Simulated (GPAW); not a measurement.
# TiSi (Cmmm) in GPAW: a series of runs

Aim: see how the results for TiSi move with the level of theory and the settings. Levels: PBE+U, PW91, LDA. Tasks: RPA correlation energy, Fermi surface, density of states.

Everything below comes from runs of GPAW 26.7.0. Logs are shortened: lines on timing, memory, paths and dates and some standing lists are left out, and cuts for length are marked. The log counts tension as positive stress, the text compression.

## Step 1: The structure

Symmetry: Cmmm, No. 65, orthorhombic system. Conventional cell: a = 3.632 Å, b = 4.235 Å, c = 3.804 Å, α = 90.00°, β = 90.00°, γ = 90.00°. Ti (site symmetry mmm) is surrounded by 8 Si at 2.63 to 2.85 Å and 4 Ti at 2.79 Å. Si (site symmetry mmm) is surrounded by 8 Ti at 2.63 to 2.85 Å and 4 Si at 2.79 Å.

The cell comes from a database or a generator and needn't be the stable form of this composition.

## Step 2: RPA correlation energy, PBE+U

File run.py:

```python
import numpy as np
from ase.spacegroup import crystal
from ase.units import Bohr, Ha
from gpaw import GPAW, PW
from gpaw.hybrids.energy import non_self_consistent_energy
from gpaw.xc.fxc import FXCCorrelation

# Ti 2b
# Si 2d
atoms = crystal(['Ti', 'Si'],
                basis=[[0.5, 0.0, 0.0],
                       [0.0, 0.0, 0.5]],
                spacegroup=65, setting=1,  # Cmmm
                cellpar=[3.632356, 4.235248, 3.803934, 90.0, 90.0, 90.0],
                primitive_cell=True)

for x in [1.0]:
    ecuts = np.array([96.0, 120.0, 150])
    a = atoms.copy()
    a.set_cell(atoms.cell * x**(1 / 3), scale_atoms=True)
    calc = GPAW(mode=PW(500),
                xc='PBE',
                kpts={'size': (3, 3, 2), 'gamma': True},
                occupations={'name': 'fermi-dirac', 'width': 0.05},
                setups={'Ti': ':d,3.0'},
                nbands=18,
                convergence={'density': 1e-06},
                symmetry={'point_group': False},
                maxiter=80,
                txt=f'gs-{x:.2f}.txt')
    a.calc = calc
    dft = a.get_potential_energy(force_consistent=True)
    calc.write(f'gs-{x:.2f}.gpw')
    exx = non_self_consistent_energy(calc, 'EXX').sum()
    calc.diagonalize_full_hamiltonian(nbands=int(a.get_volume() / Bohr**3 * (ecuts[-1] / Ha)**1.5 * 2**0.5 / 3 / np.pi**2 * 1.15) + 30)
    calc.write(f'full-{x:.2f}.gpw', mode='all')
    ec = FXCCorrelation(f'full-{x:.2f}.gpw', xc='rALDA', tag=f'{x:.2f}', nlambda=8, avg_scheme='wavevector',
                        ecut=ecuts, nfrequencies=6, skip_gamma=True, frequency_scale=2.5, txt=f'rpa-{x:.2f}.txt').calculate()
    slope, ec_inf = np.polyfit(ecuts**-1.5, ec, 1)
    print(f'V = {a.get_volume():.4f} A^3: DFT {dft:.5f}, EXX {exx:.5f}, correlation', *ec.round(5), f'extrapolated {ec_inf:.5f}, total {exx + ec_inf:.5f} eV', flush=True)
```

Potentials or basis: GPAW PAW data sets (gpaw-data 1.2.1), pw.

Command:

```bash
$ OMP_NUM_THREADS=1 python run.py
```

Output:

```text
Using integrator: PointIntegrator
FrequencyDescriptor(from 0.000+0.008j to 0.000+800.000j eV, 6 points)
Nonperiodic BCs:  [False False False]
Using integrator: PointIntegrator
FrequencyDescriptor(from 0.000+0.008j to 0.000+800.000j eV, 6 points)
Nonperiodic BCs:  [False False False]
Integrating chi0 body.

Symmetries of q_c:
    Direct symmetries (Uq -> q): 1
    Indirect symmetries (TUq -> q): 1
In total 2 allowed symmetries.

  ( 1  0  0)  (-1  0  0)
  ( 0  1  0)  ( 0 -1  0)
  ( 0  0  1)  ( 0  0 -1)

10 groups of equivalent kpoints. 44.44444444444444% reduction.

Integral kind: hermitian response function
Integrating chi0 body.

Symmetries of q_c:
    Direct symmetries (Uq -> q): 1
    Indirect symmetries (TUq -> q): 1
In total 2 allowed symmetries.

  ( 1  0  0)  (-1  0  0)
  ( 0  1  0)  ( 0 -1  0)
  ( 0  0  1)  ( 0  0 -1)

10 groups of equivalent kpoints. 44.44444444444444% reduction.

Integral kind: hermitian response function
Integrating chi0 body.

Symmetries of q_c:
    Direct symmetries (Uq -> q): 1
    Indirect symmetries (TUq -> q): 1
In total 2 allowed symmetries.

  ( 1  0  0)  (-1  0  0)
  ( 0  1  0)  ( 0 -1  0)
  ( 0  0  1)  ( 0  0 -1)

10 groups of equivalent kpoints. 44.44444444444444% reduction.

Integral kind: hermitian response function
Integrating chi0 body.

Symmetries of q_c:
    Direct symmetries (Uq -> q): 1
    Indirect symmetries (TUq -> q): 0
In total 1 allowed symmetries.

  ( 1  0  0)
  ( 0  1  0)
  ( 0  0  1)

18 groups of equivalent kpoints. 0.0% reduction.

Integral kind: hermitian response function
Integrating chi0 body.

Symmetries of q_c:
    Direct symmetries (Uq -> q): 1
    Indirect symmetries (TUq -> q): 0
In total 1 allowed symmetries.

  ( 1  0  0)
  ( 0  1  0)
  ( 0  0  1)

18 groups of equivalent kpoints. 0.0% reduction.

Integral kind: hermitian response function
Integrating chi0 body.

Symmetries of q_c:
    Direct symmetries (Uq -> q): 1
    Indirect symmetries (TUq -> q): 0
In total 1 allowed symmetries.

  ( 1  0  0)
  ( 0  1  0)
  ( 0  0  1)

18 groups of equivalent kpoints. 0.0% reduction.

Integral kind: hermitian response function
Integrating chi0 body.

Symmetries of q_c:
    Direct symmetries (Uq -> q): 1
    Indirect symmetries (TUq -> q): 0
In total 1 allowed symmetries.

  ( 1  0  0)
  ( 0  1  0)
  ( 0  0  1)

18 groups of equivalent kpoints. 0.0% reduction.

Integral kind: hermitian response function
Integrating chi0 body.

Symmetries of q_c:
    Direct symmetries (Uq -> q): 1
    Indirect symmetries (TUq -> q): 0
In total 1 allowed symmetries.

  ( 1  0  0)
  ( 0  1  0)
  ( 0  0  1)

18 groups of equivalent kpoints. 0.0% reduction.

Integral kind: hermitian response function
Integrating chi0 body.

Symmetries of q_c:
    Direct symmetries (Uq -> q): 1
    Indirect symmetries (TUq -> q): 0
In total 1 allowed symmetries.

  ( 1  0  0)
  ( 0  1  0)
  ( 0  0  1)

18 groups of equivalent kpoints. 0.0% reduction.

Integral kind: hermitian response function
Integrating chi0 body.

Symmetries of q_c:
    Direct symmetries (Uq -> q): 1
    Indirect symmetries (TUq -> q): 0
In total 1 allowed symmetries.

  ( 1  0  0)
  ( 0  1  0)
  ( 0  0  1)

18 groups of equivalent kpoints. 0.0% reduction.

Integral kind: hermitian response function
Integrating chi0 body.

Symmetries of q_c:
    Direct symmetries (Uq -> q): 1
    Indirect symmetries (TUq -> q): 0
In total 1 allowed symmetries.

  ( 1  0  0)
  ( 0  1  0)
  ( 0  0  1)

18 groups of equivalent kpoints. 0.0% reduction.

Integral kind: hermitian response function
Integrating chi0 body.

Symmetries of q_c:
    Direct symmetries (Uq -> q): 1
    Indirect symmetries (TUq -> q): 0
In total 1 allowed symmetries.

  ( 1  0  0)
  ( 0  1  0)
  ( 0  0  1)

18 groups of equivalent kpoints. 0.0% reduction.

Integral kind: hermitian response function
Integrating chi0 body.

Symmetries of q_c:
    Direct symmetries (Uq -> q): 1
    Indirect symmetries (TUq -> q): 0
In total 1 allowed symmetries.

  ( 1  0  0)
  ( 0  1  0)
  ( 0  0  1)

18 groups of equivalent kpoints. 0.0% reduction.

Integral kind: hermitian response function
Integrating chi0 body.

Symmetries of q_c:
    Direct symmetries (Uq -> q): 1
    Indirect symmetries (TUq -> q): 0
In total 1 allowed symmetries.

  ( 1  0  0)
  ( 0  1  0)
  ( 0  0  1)

18 groups of equivalent kpoints. 0.0% reduction.

Integral kind: hermitian response function
Integrating chi0 body.

Symmetries of q_c:
    Direct symmetries (Uq -> q): 1
    Indirect symmetries (TUq -> q): 0
In total 1 allowed symmetries.

  ( 1  0  0)
  ( 0  1  0)
  ( 0  0  1)

18 groups of equivalent kpoints. 0.0% reduction.

Integral kind: hermitian response function
Integrating chi0 body.

Symmetries of q_c:
    Direct symmetries (Uq -> q): 1
    Indirect symmetries (TUq -> q): 0
In total 1 allowed symmetries.

  ( 1  0  0)
  ( 0  1  0)
  ( 0  0  1)

18 groups of equivalent kpoints. 0.0% reduction.

Integral kind: hermitian response function
Integrating chi0 body.

Symmetries of q_c:
    Direct symmetries (Uq -> q): 1
    Indirect symmetries (TUq -> q): 0
In total 1 allowed symmetries.

  ( 1  0  0)
  ( 0  1  0)
  ( 0  0  1)

18 groups of equivalent kpoints. 0.0% reduction.

Integral kind: hermitian response function
Integrating chi0 body.

Symmetries of q_c:
    Direct symmetries (Uq -> q): 1
    Indirect symmetries (TUq -> q): 0
In total 1 allowed symmetries.

  ( 1  0  0)
  ( 0  1  0)
  ( 0  0  1)

18 groups of equivalent kpoints. 0.0% reduction.

Integral kind: hermitian response function
Integrating chi0 body.

Symmetries of q_c:
    Direct symmetries (Uq -> q): 1
    Indirect symmetries (TUq -> q): 0
In total 1 allowed symmetries.

  ( 1  0  0)
  ( 0  1  0)
  ( 0  0  1)

18 groups of equivalent kpoints. 0.0% reduction.

Integral kind: hermitian response function
Integrating chi0 body.

Symmetries of q_c:
    Direct symmetries (Uq -> q): 1
    Indirect symmetries (TUq -> q): 0
In total 1 allowed symmetries.

  ( 1  0  0)
  ( 0  1  0)
  ( 0  0  1)

18 groups of equivalent kpoints. 0.0% reduction.

Integral kind: hermitian response function
Integrating chi0 body.

Symmetries of q_c:
    Direct symmetries (Uq -> q): 1
    Indirect symmetries (TUq -> q): 0
In total 1 allowed symmetries.

  ( 1  0  0)
  ( 0  1  0)
  ( 0  0  1)

18 groups of equivalent kpoints. 0.0% reduction.

Integral kind: hermitian response function
Integrating chi0 body.

Symmetries of q_c:
    Direct symmetries (Uq -> q): 1
    Indirect symmetries (TUq -> q): 0
In total 1 allowed symmetries.

  ( 1  0  0)
  ( 0  1  0)
  ( 0  0  1)

18 groups of equivalent kpoints. 0.0% reduction.

Integral kind: hermitian response function
Integrating chi0 body.

Symmetries of q_c:
    Direct symmetries (Uq -> q): 1
    Indirect symmetries (TUq -> q): 0
In total 1 allowed symmetries.

  ( 1  0  0)
  ( 0  1  0)
  ( 0  0  1)

18 groups of equivalent kpoints. 0.0% reduction.

Integral kind: hermitian response function
Integrating chi0 body.

Symmetries of q_c:
    Direct symmetries (Uq -> q): 1
    Indirect symmetries (TUq -> q): 0
In total 1 allowed symmetries.

  ( 1  0  0)
  ( 0  1  0)
  ( 0  0  1)

18 groups of equivalent kpoints. 0.0% reduction.

Integral kind: hermitian response function
Integrating chi0 body.

Symmetries of q_c:
    Direct symmetries (Uq -> q): 1
    Indirect symmetries (TUq -> q): 0
In total 1 allowed symmetries.

  ( 1  0  0)
  ( 0  1  0)
  ( 0  0  1)

18 groups of equivalent kpoints. 0.0% reduction.

Integral kind: hermitian response function
Integrating chi0 body.

Symmetries of q_c:
    Direct symmetries (Uq -> q): 1
    Indirect symmetries (TUq -> q): 0
In total 1 allowed symmetries.

  ( 1  0  0)
  ( 0  1  0)
  ( 0  0  1)

18 groups of equivalent kpoints. 0.0% reduction.

Integral kind: hermitian response function
Integrating chi0 body.

Symmetries of q_c:
    Direct symmetries (Uq -> q): 1
    Indirect symmetries (TUq -> q): 0
In total 1 allowed symmetries.

  ( 1  0  0)
  ( 0  1  0)
  ( 0  0  1)

18 groups of equivalent kpoints. 0.0% reduction.

Integral kind: hermitian response function
```

stdout:

```text
IBZ(<points: 10, symmetries: 1>)
Occupied bands: 10
DFT energy: -10.884344749585276 eV
minus DFT-XC energy: 12.391580401633183 eV
Core-core contribution:          -1419.542
Valence-core contribution:         -50.167
Valence-valence contribution:     -207.284
V = 29.2597 A^3: DFT -10.88875, EXX 27.02197, correlation -14.85389 -15.8857 -16.70426 extrapolated -18.62224, total 8.39973 eV
```

rpa-1.00.txt:

```text
Non-self-consistent rALDA correlation energy

Atoms                          : SiTi
Ground state XC functional     : PBE
Valence electrons              : 16
Number of bands                : 170
Number of spins                : 1
Number of k-points             : 18
Number of irreducible k-points : 10
Number of irreducible q-points : 10

    q: [0.0000 0.0000 0.0000] - weight: 0.056
[... 43 lines left out ...]
E_cut = 150 eV / Bands = 124:
E_c(q) = -19.935 eV
[... 64 lines left out ...]
# 9
q = [0.333 0.333 0.500]
E_cut = 96 eV / Bands = 62:
E_c(q) = -14.598 eV
E_cut = 120 eV / Bands = 88:
E_c(q) = -15.687 eV
E_cut = 150 eV / Bands = 124:
E_c(q) = -16.555 eV

==========================================================

Total correlation energy:
    96:   -14.8539 eV
   120:   -15.8857 eV
   150:   -16.7043 eV

Extrapolated energies:
    96 - 120:  -18.481 eV
   120 - 150:  -18.763 eV
```

Run time: 1.8 min. Hardware: 1 thread of Arm Neoverse V2, shared host; peak memory 0.45 GiB.

These settings aren't checked as converged: the numbers below hold their error.

What came out:

```
Free energy                              : -10.8888 eV
Band gap on the k mesh, mean-field level : none (metal or under the smearing width)
```

Caveat: the k mesh is coarse (spacing up to 0.83 Å⁻¹), so the values aren't converged; the response cutoff is short for absolute correlation energies; response on these states lacks terms of the Hamiltonian; RPA of a metal hangs on this mesh; U without spin polarisation on a metal has little footing; the U is typed as a test and isn't derived for this compound.

(Part 1 of 2 ends here.)
